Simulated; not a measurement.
**AlGaP₂: a line through an energy map**

One table from this session's results is given with a row withheld; the runs are named, their logs left out.

Computed with an electronic-structure code (DFT LDA, scalar-relativistic, plane waves, PAW, unless a step's input says otherwise).

16 further runs of the same task are left out: 16 set aside as unsound or not needed.

### The structure to begin with

Symmetry: P-4m2, No. 115, tetragonal system. Conventional cell: a = 3.829 Å, b = 3.829 Å, c = 5.410 Å, α = 90.00°, β = 90.00°, γ = 90.00°. Around Al (site symmetry -4m2) lie 4 P at 2.35 Å. Ga (site symmetry -4m2) has 4 P at 2.34 Å as nearest neighbours. Around P (site symmetry 2mm) lie 2 Ga at 2.34 Å and 2 Al at 2.35 Å.

Structure file:

```cif
data_structure
_symmetry_space_group_name_H-M 'P-4m2'
_symmetry_Int_Tables_number 115
_cell_length_a 3.8290
_cell_length_b 3.8290
_cell_length_c 5.4104
_cell_angle_alpha 90.000
_cell_angle_beta 90.000
_cell_angle_gamma 90.000
_cell_volume 79.33
loop_
_atom_site_label
_atom_site_type_symbol
_atom_site_symmetry_multiplicity
_atom_site_Wyckoff_symbol
_atom_site_fract_x
_atom_site_fract_y
_atom_site_fract_z
_atom_site_occupancy
Al1 Al 1 c 0.50000 0.50000 0.50000 1
Ga1 Ga 1 a 0.00000 0.00000 0.00000 1
P1 P 2 g 0.00000 0.50000 0.24923 1
```

It goes back to an entry of the Materials Project, which need not be the stable form.

It is the result of an earlier relaxation at this level (volume 19.83 Å³/atom; gap on the mesh: 1.42 eV).

### Plan of the line

Atoms count from 1 in the order of the input.

The energy is mapped over a free internal coordinate and the cell.

First coordinate, shift of P3 along [0 0 1], its symmetry partners moved as symmetry demands (measured in the relaxed cell): 7 values from −0.15 Å. Second coordinate, volume per atom at fixed shape: 7 values from 18.25 to 21.42 Å³.

Nothing else is relaxed (all other coordinates fixed). Energies count from the relaxed crystal. Points are written as (first, second).

The first run:

The input, input.yaml:

```yaml
crystal:
  lattice:
    - [3.7597441125, 0.0, 0.0]
    - [0.0, 3.7597441125, 0.0]
    - [0.0, 0.0, 5.3125157301]
  atoms:
    - { symbol: Al, position: [0.5, 0.5, 0.5] }
    - { symbol: Ga, position: [0.0, 0.0, 0.0] }
    - { symbol: P, position: [0.0, 0.5, 0.267708689] }
    - { symbol: P, position: [0.5, 0.0, 0.732291311] }
basis:
  ecutwfc: 420
kpoints:
  mp_grid: { grid: [8, 8, 6] }
hamiltonian:
  xc: lda
  pseudopotentials: { kind: paw, paw: { folder: soft_1 } }
scf:
  occupations: { method: gaussian, width: 0.05 }
output:
  forces: true
  stress: true
  eigenvalues: true
```

Run with:

```sh
dft run input.yaml --threads 1 --pin off --max-ram 2048MiB --backend cpu --events-out ev --progress --plain --runs-dir out
```

Among the steps run: Point (0.10 Å, 18.77 Å³); Point (0.10 Å, 19.30 Å³); Grid point (0.10 Å, 19.83 Å³); Point (0.10 Å, 20.36 Å³); Point (0.10 Å, 20.89 Å³); Point (0.10 Å, 21.42 Å³).

One table of the session follows, with a row left open; its other results are not shown here.

```
volume per atom at fixed shape (Å³)  energy (meV/atom)  slope (meV/atom per Å³)  pressure (GPa)  band gap on the k-mesh (eV)  largest force on an atom (eV/Å)
                              18.25                 84                      −60             9.6                        0.966                             1.72
                              18.77                 58                      −39             6.2                        1.001                             1.63
                              19.30                 43                      −20             3.2                        1.031                             1.54
                              19.83                  ?                        ?               ?                            ?                                ?
                              20.36                 38                       10            −1.6                        1.077                             1.37
                              20.89                 47                       22            −3.6                        1.094                             1.29
                              21.42                 62                       33            −5.3                        1.108                             1.22
```

Estimate the missing values for volume per atom at fixed shape (Å³) = 19.83.

Worked estimate for «energy (meV/atom)». A straight line through the neighbours (19.30, 43) and (20.36, 38) gives 43 + (38 − 43) × (19.83 − 19.30) / (20.36 − 19.30) = 41; a parabola fitted to 4 rows on both sides gives 36.

**Answer.** energy (meV/atom): 37; slope (meV/atom per Å³): −4; pressure (GPa): 0.6; band gap on the k-mesh (eV): 1.056; largest force on an atom (eV/Å): 1.45. In «energy (meV/atom)» the line misses by +4 and the parabola by -1.

Energies count from the relaxed crystal. Rows without a step come from runs not printed here or follow by symmetry. Slopes come from the forces (and the stress, where the cell changes), not from differences of energies.

In words: Along the line the energy is lowest at 19.83 Å³, 37 meV/atom from the zero. V·d²E/dV² there is about 88 GPa, a bulk modulus under this line's constraint. The highest point computed, at 18.25 Å³, lies 48 meV/atom above the lowest. A rigid map gives upper bounds: relaxing the other coordinates can only lower a point.

To keep in mind: Warnings in the runs' records: pseudo functional mismatch.

Run times: 7 of the runs behind this (inputs of 4 atoms) took 16 s to 15 min of wall time each (median 18 s), on one thread of Arm Neoverse N1. The hosts were shared, so the times are rough. The program was a development build.
